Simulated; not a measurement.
HCl on a (111) slab of TaC (Fm-3m (No. 225)), 6 planes, outer planes Ta (top) and C (bottom), 1 a cell of 34.2 Å², relaxed and still whole (its atoms last):

```
CELL_PARAMETERS angstrom
6.28552 0.00000 0.00000
-3.14276 5.44342 0.00000
0.00000 0.00000 25.69793
ATOMIC_POSITIONS crystal
C 0.16667 0.33333 0.31131
C 0.16667 0.83333 0.31131
C 0.66667 0.33333 0.31131
C 0.66667 0.83333 0.31131
Ta 0.33333 0.16667 0.36124
Ta 0.33333 0.66667 0.36124
Ta 0.83333 0.16667 0.36124
Ta 0.83333 0.66667 0.36124
C 0.50000 0.50000 0.41116
C 0.50000 0.00000 0.41116
C 0.00000 0.50000 0.41116
C 0.00000 0.00000 0.41116
Ta 0.66642 0.33321 0.46229
Ta 0.66667 0.83333 0.46238
Ta 0.16679 0.33321 0.46229
Ta 0.16679 0.83358 0.46229
C 0.83291 0.66709 0.51329
C 0.83291 0.16581 0.51329
C 0.33419 0.66709 0.51329
C 0.33333 0.16667 0.51345
Ta 0.00000 0.50000 0.55770
Ta 0.00009 0.00004 0.55856
Ta 0.49996 0.49991 0.55856
Ta 0.49996 0.00004 0.55856
Cl 0.00000 0.50000 0.71693
H 0.00000 0.50000 0.66632
```

All numbers below come from an electronic-structure code, DFT PBE+D3(BJ), scalar-relativistic, plane waves, PAW. Plane waves to 420 eV, a k mesh through Γ of 4×4×1 on the computed 26-atom cell and Gaussian smearing (0.10 eV); no spin polarisation. A dipole correction removes the field between periodic images along c.

It binds with 0.16 eV a molecule against the clean slab and the free molecule (no zero-point or thermal terms); its shortest contact is H–Ta 2.79 Å. Take first-order desorption with no barrier to adsorption, no reaction on the face and an assumed prefactor of 10^13 s⁻¹.

Problem. How long does a molecule stay at 400 K?

Solution. τ = ν⁻¹·exp(E/k_BT) with k_BT = 0.0345 eV: E/k_BT = 4.6, so τ ≈ 1×10^-11 s. At about one hit a site a second (10⁻⁶ mbar) the coverage is near τ × 1 s⁻¹, so a layer needs more than atmospheric pressure.

Problem. Where does its peak lie in a desorption experiment heated at 2 K/s?

Solution. The peak obeys E/(k_B·T_p²) = (ν/β)·exp(−E/k_BT_p). Solving gives T_p ≈ 62 K (E/k_BT_p = 30.0). An error of 0.1 eV in E moves it by about 39 K, and larger molecules have larger prefactors, which lowers it.

Problem. Another start (flat) ends as Cl + H with E_ads = -3.80 eV (negative is bound). What does this add?

Solution. The reacted state lies 3.64 eV below the whole molecule, and a relaxation reached it with no barrier from that start. The whole molecule may then be a precursor, and τ and T_p above hold only if it doesn't react first.

Wall time of the runs, where recorded: PBE+D3(BJ) single point (3 runs, 2 to 26 atoms), 0.94 to 4.7 s each on 4 threads; PBE+D3(BJ) cell relaxation (2 atoms), 4.9 s on 4 threads; PBE+D3(BJ) relaxation (4 runs, 2 to 26 atoms), 26 s to 5.6 min each on 1 to 4 threads. They ran on AMD EPYC 9R45 (Zen 5) or Intel Xeon at 2.7 GHz (where recorded). Launch command of the longest: `dft run input.yaml --threads 4 --pin off --max-ram 10240MiB --backend cpu --events-out ev --progress --plain --runs-dir out`. This isn't a like-for-like benchmark. Some hosts were shared with other jobs. The program was a development build.
